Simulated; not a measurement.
**Notes on NbSnS2**

```
S Nb Sn
1.0
     3.36276    0.00000    0.00000
    -1.68138    2.91223    0.00000
     0.00000    0.00000   17.57252
S Nb Sn
4 2 2
Direct
  0.00000 0.00000 0.16000
  0.00000 0.00000 0.66000
  0.00000 0.00000 0.34000
  0.00000 0.00000 0.84000
  0.33330 0.66670 0.25000
  0.66660 0.33330 0.75000
  0.00000 0.00000 0.00000
  0.00000 0.00000 0.50000
```

Single point with PBE, no spin polarisation. Cutoff 420 eV, PAW datasets, 11×11×2 Γ-centred k mesh, fermi-dirac filling (width 0.1 eV).

**Question.** What does the stress say?

**Answer.** The pressure is -1.5 GPa (compression positive), so with the atoms held at these fractions the cell would first shrink.

**Question.** Is it stable against the elements?

**Answer.** -0.89 eV an atom against the elements' usual phases (free molecules for gases, crystals otherwise, with no correction for O₂ or N₂), so it is bound against them; other compounds may still compete. Relaxing would lower it.

**Question.** Give the Bader charges.

**Answer.** Bader charges in e: Nb +1.48, Sn +0.41, S -0.94. In the mean Nb gives up most and S takes most.

**Question.** What happens at the Fermi level?

**Answer.** It is a metal, with about 2.8 states/eV a cell as the mean within 0.25 eV of the Fermi level, mostly Nb d (49 %), Sn p (24 %) and S p (15 %).

**Question.** Describe some of the short contacts.

**Answer.** S–Nb at 2.50 Å: least valence density 0.48 e/Å³ and ELF 0.30 there. S–Sn at 2.81 Å: least valence density 0.27 e/Å³ and ELF 0.31 there. These are pseudo-fields; inside the PAW spheres they differ from the all-electron ones.

**Question.** Where is the largest force?

**Answer.** The largest is on S1 (and as large on other atoms): 0.47 eV/Å, components (0.00, 0.00, 0.47). It makes 51° with the line to a nearest neighbour, Nb5 at 2.50 Å.

Origin: a database entry at a rescaled volume. Caveats: many states at the Fermi level without spin polarisation, so a magnetic state may lie lower.

The run behind this (8 atoms in its input) took 64 s of wall time on one thread (processor not recorded). The program was a development build.
